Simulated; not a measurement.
A point defect in Ga2AsP

Theory: DFT PBE, scalar-relativistic, plane waves, PAW. (420 eV cutoff, 2×2×2 k-mesh, shifted by half a step, Gaussian smearing of 0.01 eV, collinear spin in charge 0 alone)

Host crystal, relaxed:

```
Ga P As
1.0
     1.98816    1.14787    6.49807
    -1.98816    1.14787    6.49807
     0.00000   -2.29573    6.49807
Ga P As
2 1 1
Direct
  0.99746 0.99746 0.99746
  0.50264 0.50264 0.50264
  0.62505 0.62505 0.62505
  0.12485 0.12485 0.12485
```

Supercell of 28 atoms, rows in host cell vectors: 0 -1 2; 2 0 -1; -1 2 0. Atoms relax at the host's cell from a start displaced at random by 0.06 Å near the defect, so other minima may exist. The cell is small, so energies carry finite-size errors of tenths of an eV. The host's Kohn–Sham gap is 0.73 eV. Atoms are taken from and returned to the elements' standard states. Charged cells are corrected for image charges with the computed static dielectric tensor (mean 14.6) and aligned with the host's potential at far atoms (alignment terms reach 0.04 eV; the program doubts the alignment in some charges, where it is up to 0.04 eV). No band-filling term is added, and the Fermi level counts from the host's valence band top.

The defect is an interstitial at (0.357, 0.393, 0.393) of the host cell.

```json
{"charge": "+1", "E_f at the valence band top (eV)": "0.93", "over the neutral state (eV)": "-1.18", "moment (μB)": "0.00", "largest move (Å)": "2.27", "atoms near the site": "1 As at 1.55 Å, 1 Ga at 1.85 Å"}
{"charge": "0", "E_f at the valence band top (eV)": "2.11", "over the neutral state (eV)": "0.00", "moment (μB)": "1.00", "largest move (Å)": "0.57", "atoms near the site": "1 Ga at 1.87 Å, 1 As at 2.30 Å, 1 Ga at 2.40 Å, 2 P at 2.78 Å, 2 Ga at 2.83 Å"}
{"charge": "-1", "E_f at the valence band top (eV)": "2.13", "over the neutral state (eV)": "0.02", "moment (μB)": "0.00", "largest move (Å)": "0.70", "atoms near the site": "1 Ga at 1.68 Å"}
```

Among the charges computed the stable one is +1 at the valence band top, changing to -1 at 0.60 eV. Other sites of the defect weren't tried.

Question: Which element is it? Judge by the nearest distance in charge 0 and covalent radii.
A. H
B. Si
C. Ru
D. Zn
E. Rh

Answer: A. The nearest neighbour is Ga at 1.87 Å, and the summed covalent radii with Ga are 1.53 Å for H, 2.64 Å for Rh, 2.68 Å for Ru, 2.33 Å for Si, 2.44 Å for Zn, so H fits best. Bonds can miss such sums by a tenth of an ångström or more.

Time and hardware: 8 of the runs behind this (inputs of 2 to 29 atoms) needed 4.1 s to 3.8 min of wall time each (median 24 s), on 1 to 4 threads of Arm Neoverse V2 or Intel Xeon 6975P-C (Granite Rapids), where recorded. For example: PBE single point (28 atoms), 20 s on 4 threads; PBE relaxation (3 runs, 29 atoms), 94 s to 3.8 min each on 4 threads. Launch command of the longest: `dft run input.yaml --threads 4 --pin off --max-ram 10240MiB --backend cpu --events-out ev --progress --plain --runs-dir out`. The times give a sense of scale, and aren't a controlled comparison. Some machines were shared, and the program was a development build.
